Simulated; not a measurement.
# Relaxation of YTe

The calculation used DFT PBE, scalar-relativistic, plane waves, PAW. Settings: 420 eV cutoff, 12×12×12 k-mesh, Gaussian smearing of 0.10 eV, no spin polarisation.

What was changed: relaxed at 30 GPa.

A cell with an odd number of electrons and no spin polarisation is a metal by construction and may be lower with spin.

Other phases may be more stable at this pressure.

Input:

```yaml
crystal:
  lattice:
    - [0.0, 2.8393587689, 2.8393587689]
    - [2.8393587689, 0.0, 2.8393587689]
    - [2.8393587689, 2.8393587689, 0.0]
  atoms:
    - { symbol: "Y", position: [0.0, 0.0, 0.0] }
    - { symbol: Te, position: [0.5, 0.5, 0.5] }
basis:
  ecutwfc: 420
kpoints:
  mp_grid: { grid: [12, 12, 12] }
hamiltonian:
  xc: pbe
scf:
  occupations: { method: gaussian, width: 0.1 }
output:
  forces: true
  stress: true
  eigenvalues: true
relax:
  adjacent_minimum: "off"
  f_tol: 0.008
  max_steps: 50
  cell: { stress_tol: 0.08, p_target: 30.0 }
```

F is the free energy. Steps run on the plane waves of an earlier cell, but the last one, and at times one on the way, on a freshly chosen basis, so a repeated geometry can differ a little in energy. The relaxation lowers the enthalpy F + PV at the target pressure, so F itself can rise.

At step 2 F + PV rises: a step can overshoot before the optimiser corrects it.

Steps:

```csv
step,F − F(1) (eV),largest force component (eV/Å),V (Å³/atom),P (GPa)
1,0.0000,0.000,22.891,26.21
2,0.9679,0.000,20.687,45.63
3,0.1621,0.000,22.425,29.64
4,0.1791,0.000,22.379,29.99
5,0.1792,0.000,22.379,29.99
```

Relaxed structure:

```yaml
crystal:
  lattice:
    - [0.00000, 2.81805, 2.81805]
    - [2.81805, 0.00000, 2.81805]
    - [2.81805, 2.81805, 0.00000]
  atoms:
    - { symbol: Y, position: [0.00000, 0.00000, 0.00000] }
    - { symbol: Te, position: [0.50000, 0.50000, 0.50000] }
```

It takes space group Fm-3m (No. 225, cubic). The conventional cell has a = 5.636 Å, b = 5.636 Å, c = 5.636 Å, α = 90.00°, β = 90.00°, γ = 90.00°. Y (site symmetry m-3m) has 6 Te at 2.82 Å as nearest neighbours. Te (site symmetry m-3m) has 6 Y at 2.82 Å as nearest neighbours.

The run converged. The run took of the order of 19 core-seconds.